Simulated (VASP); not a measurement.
Crystal: CuO.

```xyz
4
Lattice="2.3446 -1.7134 0.0000 2.3446 1.7134 0.0000 -0.8605 0.0000 5.0594" Properties=species:S:1:pos:R:3 pbc="T T T"
Cu    1.1723    0.8457    0.0000
Cu    0.7420   -0.8457    2.5297
O     2.0724   -0.2841    1.2836
O     1.6421    0.2841    3.8133
```

```yaml
Program: VASP 6.6.1
Task: single point
Functional: PBE
Potentials_or_basis: VASP PAW PBE potentials, release 64 (Cu, O)
Cutoff: 520 eV
k_mesh: 10 × 10 × 5
Occupations: fermi-dirac, width 0.05 eV
Spin: no spin polarisation
```

On this cell: pressure 6.4 GPa; largest force 0.789 eV/Å; band gap on the k mesh none (metal or under the smearing width).

The same run follows on a disturbed copy (atoms moved at random, drawn with an rms of 0.05 Å):

```
Cu O
1.0
     2.34465   -1.71340    0.00000
     2.34465    1.71340    0.00000
    -0.86055    0.00000    5.05944
Cu O
2 2
Direct
  0.01210 0.48360 0.99524
  0.50514 0.00741 0.49728
  0.56592 0.41173 0.26099
  0.41055 0.57988 0.75814
```

Q: What changes?

A: The energy (extrapolated to zero smearing) moves by +16.8 meV/atom; pressure 7.4 GPa; largest force 1.326 eV/Å; band gap on the k mesh none (metal or under the smearing width).

Forces on the atoms (eV/Å):
```
Cu  -0.729  0.492  0.707
Cu  -0.919 -0.308  0.834
O    0.941  0.219 -0.909
O    0.707 -0.403 -0.632
```

Stress tensor (GPa, compression positive):
```
 7.91  0.34 -2.91
 0.34  7.32 -0.64
-2.91 -0.64  7.10
```

Caveats: the run has no spin polarisation; semilocal functionals often make such compounds metallic where correlation or magnetic order opens a gap, which also shifts bond lengths.

Cost: of two timed runs behind this (PBE single point; inputs of 4 atoms), the shorter took 78 s of wall time and the longer 2.7 min, on one MPI rank of Intel Xeon 6975P-C (Granite Rapids). Launch command: `mpirun -np 1 vasp_std > vasp.out`. The hosts were shared with other jobs, which can slow a run.
